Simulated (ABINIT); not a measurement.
Input of an ABINIT 10.8.3 (patched build) run:

Contents of run.abi:

```
ndtset 7
getwfk -1
scalecart1 3*0.9795861087
scalecart2 3*0.9864848297
scalecart3 3*0.9932883884
scalecart4 3*1.0000000000
scalecart5 3*1.0066227096
scalecart6 3*1.0131594038
scalecart7 3*1.0196128224

pp_dirpath "./"
pseudos "Pd.GGA_PBE-JTH.xml, Li.GGA_PBE-JTH.xml, H.GGA_PBE-JTH.xml"

acell 3*1.0
rprim
     5.2524308355     0.0000000000     0.0000000000
     0.0000000000     5.2524308355     0.0000000000
     0.0000000000     0.0000000000     7.3780868669
ntypat 3
znucl 46 3 1
natom 3
typat 1 2 3
xred
     0.0000000000     0.0000000000     0.0000000000
     0.5000000000     0.5000000000     0.5000000000
     0.5000000000     0.5000000000     0.0000000000

ecut 25.0
pawecutdg 47.0

kptopt 1
ngkpt 10 10 7
nshiftk 1
shiftk 0.0 0.0 0.0

ixc 11

nband 15
occopt 3
tsmear 0.00183747

nstep 100
tolvrs 1.0e-9

iomode 3
prtwf 1
prtden 0
prteig 0
prtebands 0
enunit 1
```

Potentials or basis: JTH PAW PBE v2.0.

Launch:

```console
$ abinit run.abi > log 2>&1
```

Task: Predict the bulk modulus at fixed shape and positions.

Result: 92 GPa.

Task: Estimate the equilibrium volume.

Result: 10.29 Å³/atom.

Task: What does it give for the pressure derivative of the bulk modulus?

Result: 4.9.

Energy against volume, from the lowest point:
```tsv
volume (Å³/atom)	energy (meV/atom)
9.451	22.87
9.652	12.62
9.853	5.67
10.054	1.56
10.255	0.00
10.456	0.78
10.657	3.57
```

Caveat: pressures at fixed basis lie under the slope of the energies; the cell was scaled at fixed shape and fractional positions, which overstates the stiffness of a crystal with free parameters, most of all of layers and chains.

The PBE equation of state behind this (3 atoms in its input) needed 7.1 min on one thread of Arm Neoverse V1. The host was shared with other jobs, which can slow a run.
